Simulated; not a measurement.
**Notes on CaIn$_{2}$P$_{2}$**

```
Ca In P
1.0
     2.02401    3.50568    0.00000
    -2.02401    3.50568    0.00000
     0.00000    0.00000   17.52061
Ca In P
2 4 4
Direct
  0.00000 0.00000 0.50000
  0.00000 0.00000 0.00000
  0.66670 0.66660 0.32934
  0.33340 0.33330 0.82934
  0.66670 0.66660 0.17066
  0.33330 0.33330 0.67066
  0.33330 0.33340 0.39679
  0.66660 0.66670 0.89679
  0.33330 0.33340 0.10321
  0.66670 0.66670 0.60321
```

Single point with r2SCAN, no spin polarisation. Cutoff 500 eV, PAW datasets, 7×7×2 Γ-centred k mesh, fermi-dirac filling (width 0.1 eV).

(1) Is it stable against the elements?

(2) Metal or insulator? Give the gap.

(3) What does the stress say?

(4) Describe some of the short contacts.

(5) Give the Bader charges.

(6) Where is the largest force?

Origin: a database entry at a rescaled volume.

## Answers

(1) -0.78 eV an atom against the elements' usual phases (free molecules for gases, crystals otherwise, with no correction for O₂ or N₂), so it is bound against them; other compounds may still compete. Relaxing would lower it.

(2) The gap is 0.85 eV, indirect (the least direct gap found is 1.06 eV). A semilocal functional usually gives too small a gap.

(3) The pressure is -0.1 GPa (compression positive), so with the atoms held at these fractions the cell is close to zero pressure.

(4) In–P at 2.62 Å: least valence density 0.38 e/Å³ and ELF 0.39 there. In–In at 2.78 Å: least valence density 0.35 e/Å³ and ELF 0.58 there. Ca–P at 2.95 Å: least valence density 0.15 e/Å³ and ELF 0.10 there, a closed-shell (ionic or weak) contact. Both are smooth PAW fields, read partly inside the augmentation spheres.

(5) Bader charges in e: Ca +1.46, In +0.67, P -1.40. In the mean Ca gives up most and P takes most.

(6) The largest is on In4 (and as large on other atoms): 0.09 eV/Å, components (0.00, 0.00, 0.09). It makes 63° with the line to a nearest neighbour, P8 at 2.62 Å.

Time and hardware: the run behind this (10 atoms in its input) took 2.5 min on one thread (processor not recorded). The program was a development build.
